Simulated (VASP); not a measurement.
# Vacuum levels of a slab or layer: vacuum far too thin for the dipole correction (3 Å)

Each of these inputs has this fault, where another one for the same material works. The last column compares the two results.

| Material | Functional | What happens |
|---|---|---|
| BN, slab | RPBE | face levels off by up to 3.214 eV; forces off by up to 1.054 eV/Å |
| KMgF₃, slab | PBEsol | face levels off by up to 3.145 eV; forces off by up to 0.730 eV/Å |
| GaSb, slab | RPBE | face levels off by up to 2.135 eV; energy lower by 47.3 meV/atom |
| PbSe, slab | LDA | forces off by up to 1.579 eV/Å; face levels off by up to 2.414 eV |
| CdTe, slab | SCAN | energy lower by 181.4 meV/atom; forces off by up to 0.939 eV/Å |
| HgSe, slab | PBE | forces off by up to 0.730 eV/Å; energy lower by 68.7 meV/atom |
| HgTe, slab | revPBE | face levels off by up to 1.696 eV; energy lower by 51.0 meV/atom |
| BaTiO₃, slab | PBE | face levels off by up to 4.100 eV; forces off by up to 1.811 eV/Å |

The input for BN that works:

INCAR:
```
  PREC = Accurate
  ENCUT = 525
  EDIFF = 1E-7
  ISMEAR = 0
  SIGMA = 0.1
  LREAL = F
  LASPH = T
  ALGO = Normal
  NELM = 150
  LWAVE = F
  LCHARG = F
  GGA = RP
  KPAR = 4
  LVHAR = T
  LVACPOTAV = T
  LDIPOL = T
  IDIPOL = 3
  DIPOL = 0.5 0.5 0.5
  AMIN = 0.01
```

KPOINTS:
```
Automatic mesh
0
Gamma
  10 10 1
  0 0 0
```

POSCAR:
```
BN
1.0
    2.5678695633      0.0000000000      0.0000000000
   -1.2839347817      2.2238402754      0.0000000000
    0.0000000000      0.0000000000     21.9001970406
N B
4 4
Direct
    0.3333333300      0.6666666700      0.4636818900
    0.6666666700      0.3333333300      0.3667541710
    0.3333333300      0.6666666700      0.6575373278
    0.6666666700      0.3333333300      0.5606096089
    0.3333333300      0.6666666700      0.3424626722
    0.6666666700      0.3333333300      0.4393903911
    0.3333333300      0.6666666700      0.5363181100
    0.6666666700      0.3333333300      0.6332458290
```

Commands:
```
cat potpaw_PBE.64/N/POTCAR potpaw_PBE.64/B/POTCAR > POTCAR
mpirun -np 4 vasp_std > vasp.out
```

Vacuum (Å): 15 becomes 3.

The working inputs serve as the yardstick here. Their own meshes and cutoffs needn't be converged.

Cost: 24 timed runs behind this took 7.1 s to 1.8 h of wall time each (median 64 s), on 4 MPI ranks of various AMD EPYC and Intel Xeon processors. Among them: revPBE relaxation (4 atoms), 11 min; LDA relaxation (4 atoms), 20 min; RPBE relaxation (2 runs, 4 to 8 atoms), 20 to 50 min each; PBE relaxation (2 runs, 4 to 10 atoms), 15 min to 1.8 h each; SCAN relaxation (4 atoms), 88 min; PBEsol relaxation (15 atoms), 1.7 h. The times give a sense of scale, and aren't a controlled comparison. The hosts were shared, so the times are rough.
